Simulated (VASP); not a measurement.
Sn2Ir under changes of volume

One of the cells (21.641 Å³/atom); the others are scaled copies at fixed shape and fractional positions:

```xyz
3
Lattice="0.0000 3.1900 3.1900 3.1900 0.0000 3.1900 3.1900 3.1900 0.0000" Properties=species:S:1:pos:R:3 pbc="T T T"
Ir    0.0000    0.0000    0.0000
Sn    4.7850    4.7850    4.7850
Sn    1.5950    1.5950    1.5950
```

```yaml
Program: VASP 6.6.1
Functional: PBE
Potentials_or_basis: VASP PAW PBE potentials, release 64 (Ir, Sn_d)
Cutoff: 520 eV
k_mesh: 7 × 7 × 7
Occupations: fermi-dirac, width 0.05 eV
Spin: no spin polarisation
```

```csv
volume (Å³/atom),energy over the lowest point (meV/atom),pressure (GPa)
19.944,94.72,15.6
20.368,58.46,11.7
20.792,?,?
21.641,3.91,2.7
22.065,0.00,0.4
22.490,1.56,-1.5
```

Task: What does the run at 20.792 Å³/atom give?

Result: Energy over the lowest point 32.02 meV/atom; pressure 8.3 GPa.

Worked out: A Birch-Murnaghan fit of order 3 (a polynomial in V^(-2/3)) to the other rows has its minimum at 22.15 Å³/atom with B0 = V·E''(V) = 106 GPa and B' = 6.8. It gives 32.09 meV/atom at 20.792 Å³/atom, against the run's 32.02, and -dE/dV = 8.3 GPa, against 8.3.

Energies are extrapolated to zero smearing.

Cost: 6 timed runs behind this (PBE equation of state; inputs of 3 atoms) took 21 to 31 s of wall time each (median 23 s), on one MPI rank of Intel Xeon 6975P-C (Granite Rapids). Launch command: `mpirun -np 1 vasp_std > vasp.out`. The hosts were shared with other jobs.
